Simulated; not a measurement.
**Te₂Rh: what changed settings do**

All trials start from this input:

```yaml
crystal:
  lattice:
    - [3.9200001806, 0.0, 0.0]
    - [-1.9600000903, 3.3948197393, 0.0]
    - [0.0, 0.0, 5.41]
  atoms:
    - { symbol: Te, position: [0.3333333333, 0.6666666667, 0.25] }
    - { symbol: Te, position: [0.6666666667, 0.3333333333, 0.75] }
    - { symbol: Rh, position: [0.0, 0.0, 0.0] }
basis:
  ecutwfc: 420
kpoints:
  mp_grid: { grid: [6, 6, 4] }
hamiltonian:
  xc: pbe
scf:
  occupations: { method: gaussian, width: 0.1 }
output:
  forces: true
  stress: true
  eigenvalues: true
```

Command:

```bash
dft run input.yaml --threads 1 --pin off --max-ram 1331MiB --backend cpu --events-out ev --progress --plain --runs-dir out
```

The run converges in 6 SCF iterations on 24 irreducible k-points: pressure 3.64 GPa, largest force 0.293 eV/Å, no gap.

Settings here are deliberately varied, not converged. Each trial's input is given as a difference from the reference's; energies are extrapolated to zero smearing where there is one, and pressure is positive in compression. Charged cells sit in a uniform background, and their pressures hang on that convention.

Question: Trial 1 (origin moved):

```diff
 crystal:
   atoms:
-    - { symbol: Te, position: [0.3333333333, 0.6666666667, 0.25] }
-    - { symbol: Te, position: [0.6666666667, 0.3333333333, 0.75] }
-    - { symbol: Rh, position: [0.0, 0.0, 0.0] }
+    - { symbol: Te, position: [0.7143333333, 1.2136666667, 0.898] }
+    - { symbol: Te, position: [1.0476666667, 0.8803333333, 1.398] }
+    - { symbol: Rh, position: [0.381, 0.547, 0.648] }
-basis:
-  ecutwfc: 420
+basis: {}
 kpoints:
-  mp_grid: { grid: [6, 6, 4] }
+  mp_grid: { grid: [3, 3, 1] }
 hamiltonian:
-  xc: pbe
+  xc: r2scan
+  hubbard:
+    sites: [{ species: Rh, l: d, u_eff: 3.8 }]
+    projectors: ortho-atomic
+  pseudopotentials: { kind: nc }
 scf:
+  convergence: { dr2_threshold: "1e-8 eV" }
```

What happens?

Answer: The run converges in 9 SCF iterations on 3 irreducible k-points: at 1230 eV, the cutoff that these potentials take when none is typed, pressure 1.18 GPa, largest force 0.119 eV/Å, no gap. It warns that the count of filled bands differs between k-points; that the SCF threshold is loose for the stress. Under a U the state reached may not be the lowest.

Question: Trial 2:

```diff
 basis:
+  xc_grid: 2
 hamiltonian:
-  xc: pbe
+  xc: hse
 scf:
+  max_iter: 66
```

How does this run end?

Answer: The program refuses the input:

```text
Error: YAML parse error: error: line 16 column 7: hamiltonian.xc: unknown variant `hse`, expected one of `lda`, `lda-pw`, `pw92`, `pbe`, `pbesol`, `rpbe`, `revpbe`, `blyp`, `pbe0`, `revpbe0`, `b3lyp`, `b3lyp5`, `hse06`, `wpbeh`, `hiss`, `lc_wpbe`, `cam_b3lyp`, `hf`, `r2scan` …
```

Next try, with these keys changed back:

```diff
 hamiltonian:
-  xc: hse
+  xc: pbe
```

The run converges in 6 SCF iterations on 24 irreducible k-points: the reference's energy to 0.01 meV per atom, pressure 3.64 GPa, largest force 0.293 eV/Å, no gap.

Question: Trial 3 (volume scaled):

```diff
 crystal:
   lattice:
-    - [3.9200001806, 0.0, 0.0]
-    - [-1.9600000903, 3.3948197393, 0.0]
-    - [0.0, 0.0, 5.41]
+    - [3.483895537, 0.0, 0.0]
+    - [-1.7419477685, 3.0171420392, 0.0]
+    - [0.0, 0.0, 4.808131119]
+total_charge: 1
 basis:
+  ecutrho_ratio: 12
 kpoints:
-  mp_grid: { grid: [6, 6, 4] }
+  mp_grid: { grid: [1, 3, 1] }
 scf:
-  occupations: { method: gaussian, width: 0.1 }
+  occupations: { method: cold }
+  lower_state_search: "off"
+  convergence: { dr2_threshold: "1e-7 eV" }
 output:
+  populations: true
```

What does the program give?

Answer: The run converges in 9 SCF iterations on 2 irreducible k-points: pressure 97.92 GPa (with the neutralising background of the charged cell), largest force 7.767 eV/Å, no gap. It warns that the SCF threshold is loose for the stress; that the mesh lowers the symmetry.

Question: Trial 4:

```diff
 basis:
-  ecutwfc: 420
+  ecutwfc: 40
 scf:
-  occupations: { method: gaussian, width: 0.1 }
+  occupations: { method: fermi_dirac, width: "0.02 Ry" }
+  max_iter: 74
+md:
+  timestep: 0.5
+  n_steps: 3
+  ensemble: nve
+  temperature: 600
+  initial_velocities: maxwell_boltzmann
+  seed: 28
```

How does this run end?

Answer: It warns that the cutoff lies under the recommended one, 420 eV for these potentials; that the SCF threshold is loose for the stress. The SCF settles after 11 iterations, but the program refuses the result:

```text
Error: refused after 11 iterations: one_centre_occupation = 2.42e0 (threshold 2.00e0); read on the Te atom at site 0 (counted from 0), in its partial waves of l = 0. The loop had accepted its state. The figure is how many electrons the atom's PAW partial-wave expansion lays in one spin orbital inside its sphere …
```

Question: Trial 5:

```diff
 crystal:
+  symmetry: { detect: true }
-basis:
-  ecutwfc: 420
+basis: {}
 kpoints:
-  mp_grid: { grid: [6, 6, 4] }
+  mp_grid: { kspacing: 1.3 }
 hamiltonian:
-  xc: pbe
+  xc: rpbe
 scf:
+  n_extra_bands: 1
+  max_iter: 80
+  convergence: { dr2_threshold: "1e-5 eV" }
```

What does the program give?

Answer: The run converges in 7 SCF iterations on 2 irreducible k-points: pressure 3.62 GPa, largest force 0.418 eV/Å, no gap. It warns that the SCF threshold is loose for the forces; that the SCF threshold is loose for the stress. Forces of RPBE on these PAW sets can be off by 10 %.

Question: Trial 6:

```diff
 basis:
-  ecutwfc: 420
+  ecutwfc: "14 Ha"
+  xc_grid: 2
 kpoints:
-  mp_grid: { grid: [6, 6, 4] }
+  mp_grid: { grid: [4, 3, 2] }
 scf:
+  mixing: { ndim: -1 }
+  max_iter: 83
```

What does the program give?

Answer: The program refuses the input:

```text
Error: YAML parse error: error: line 19 column 19: invalid u64
```

Next try, with these keys changed back:

```diff
 scf:
-  mixing: { ndim: -1 }
```

The run converges in 7 SCF iterations on 14 irreducible k-points: energy 67.7 meV per atom above the reference, pressure 4.11 GPa, largest force 0.195 eV/Å, no gap. It warns that the cutoff lies under the recommended one, 420 eV for these potentials; that the mesh lowers the symmetry.

Question: Trial 7 (atoms moved):

```diff
 crystal:
   atoms:
-    - { symbol: Te, position: [0.3333333333, 0.6666666667, 0.25] }
-    - { symbol: Te, position: [0.6666666667, 0.3333333333, 0.75] }
-    - { symbol: Rh, position: [0.0, 0.0, 0.0] }
+    - { symbol: Te, position: [0.3343690203, 0.6715500899, 0.2465655104] }
+    - { symbol: Te, position: [0.6855718558, 0.3415149126, 0.7559843678] }
+    - { symbol: Rh, position: [0.0012159384, 0.0075399549, 0.005917814] }
 basis:
-  ecutwfc: 420
+  ecutwfc: "31 Ry"
 kpoints:
-  mp_grid: { grid: [6, 6, 4] }
+  mp_grid: { grid: [3, 3, 1] }
 hamiltonian:
-  xc: pbe
+  xc: pbesol
 scf:
-  occupations: { method: gaussian, width: 0.1 }
+  occupations: { method: cold }
+  n_extra_bands: 30
+  convergence: { dr2_threshold: "1e-10 eV" }
```

What does the program give?

Answer: The run converges in 18 SCF iterations on 5 irreducible k-points: pressure -0.29 GPa, largest force 0.545 eV/Å, no gap.

Question: Trial 8:

```diff
+total_charge: -1
```

What happens?

Answer: The run converges in 9 SCF iterations on 24 irreducible k-points: pressure 6.93 GPa (with the neutralising background of the charged cell), largest force 0.541 eV/Å, no gap.

Question: Trial 9:

```diff
 basis:
-  ecutwfc: 420
+  ecutwfc: 440
 scf:
+  mixing: { ndim: 6, preconditioner: kerker_dos }
+  initial_density: { chi_scale: 0, normalization: atom }
+  max_iter: 30
+  convergence: { dr2_threshold: "1e-7 eV" }
```

What does the program give?

Answer: The run converges in 9 SCF iterations on 24 irreducible k-points: energy 0.52 meV per atom below the reference, pressure 3.64 GPa, largest force 0.293 eV/Å, no gap. It warns that the SCF threshold is loose for the stress.

Question: Trial 10:

```diff
 basis:
-  ecutwfc: 420
+  ecutwfc: "38 Ry"
```

What happens?

Answer: The run converges in 6 SCF iterations on 24 irreducible k-points: energy 1.70 meV per atom below the reference, pressure 3.63 GPa, largest force 0.292 eV/Å, no gap.

Question: Trial 11:

```diff
 basis:
+  precision: f64
 kpoints:
-  mp_grid: { grid: [6, 6, 4] }
+  mp_grid: { grid: [3, 3, 1] }
+magnetization:
+  spin_polarized: true
```

What does the program give?

Answer: The run converges in 14 SCF iterations on 3 irreducible k-points: energy 50.0 meV per atom below the reference, pressure 2.95 GPa, largest force 0.483 eV/Å, no gap, cell moment 0.17 μB. It warns that no starting moments were given.

Question: Trial 12:

```diff
 kpoints:
-  mp_grid: { grid: [6, 6, 4] }
+  mp_grid: { kspacing: 0.65 }
 hamiltonian:
+  hubbard:
+    sites: [{ species: Rh, l: d, u: 5.5, j: 0.78 }]
+    projectors: ortho-atomic
 output:
+  populations: true
```

How does this run end?

Answer: The run converges in 9 SCF iterations on 6 irreducible k-points: pressure 3.98 GPa, largest force 0.145 eV/Å, no gap. It warns that the count of filled bands differs between k-points.

Run times: 13 of the runs behind this (inputs of 3 atoms; 1 unconverged or failed) lasted 2.1 to 35 s of wall time each (median 6 s), on one thread (processor not recorded). Among them: RPBE single point, 2.1 s; PBE+U single point, 3.4 s; PBE single point (8 runs), 3.2 to 8.2 s each; PBEsol single point, 6.3 s; r2SCAN+U single point, 35 s. The times give a sense of scale, and aren't a controlled comparison. The program was a development build.
